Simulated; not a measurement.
**Work and stress of cleavage in CaGaN**

Method: DFT PBE, scalar-relativistic, plane waves, PAW. Settings: plane waves to 420 eV, k-mesh 13×13×3 (Γ-centred), Gaussian smearing 0.15 eV. No spin polarisation. Energies are free energies at this smearing, counted from the undisturbed cell; pressure is positive in compression.

Reference structure (relaxed at this level; it needn't be the usual structure):

```
Ca Ga N
1.0
    -3.59335    0.00000    0.00000
     0.00000   -3.59335    0.00000
     0.00000    0.00000   15.10806
Ca Ga N
4 4 4
Direct
  0.00000 0.50000 0.07429
  0.00000 0.50000 0.57429
  0.50000 0.00000 0.92571
  0.50000 0.00000 0.42571
  0.00000 0.50000 0.79145
  0.00000 0.50000 0.29145
  0.50000 0.00000 0.20855
  0.50000 0.00000 0.70855
  0.00000 0.50000 0.91472
  0.00000 0.50000 0.41472
  0.50000 0.00000 0.08528
  0.50000 0.00000 0.58528
```

The cut lies on the cell's a–b face, a (0 0 1) plane (indices in the standard cell, whose axes needn't be the Cartesian ones shown) of area 12.91 Å², between layers 2.24 Å apart. Vector c is lengthened by d along the normal with the atoms' Cartesian places fixed: one unrelaxed cut a cell. The traction is positive where the two halves pull on each other.

```
d (Å) energy (J/m²) traction (GPa)
-0.30           0.59           -49.1
-0.15           0.11           -17.0
 0.00           0.00            -0.1
 0.25           0.16            10.6
 0.50           0.46            12.0
 0.75           0.74            10.4
 1.00           0.97             8.1
 1.50           1.28             4.4
 2.00           1.43             2.2
 3.00           1.54             0.5
 4.50           1.57             0.0
 6.00           1.57             0.0
```

Q: What are the work of separation and the cleavage stress, and do they fit the universal binding curve?

A: The energy levels off near W ≈ 1.57 J/m² (the traction is down to 0.0 GPa), the energy of the two unrelaxed faces, 0.79 J/m² each on average. The largest sampled traction is 12.0 GPa at d = 0.50 Å, and a parabola through it and its two neighbours peaks at σ_max ≈ 12.0 GPa, d ≈ 0.49 Å. The curve E = W[1 − (1 + d/ℓ)exp(−d/ℓ)] peaks in traction at d = ℓ with σ_max = W/(eℓ); with 1 J/m² per Å = 10 GPa this W and σ_max give ℓ = 0.48 Å. A parabola through that curve at the same three d peaks at 0.52 Å, against 0.49 Å here, a fair fit. Real crystals break at far lower stress, because cracks concentrate it, and on the plane of lowest W, which needn't be this one.

The cut is rigid; relaxing the faces lowers these energies and usually the stresses.

In a metal these slopes depend on the k mesh and the smearing.

Cost: 12 runs of about 11 core-minutes in all, on Arm Neoverse V1 (shared hosts).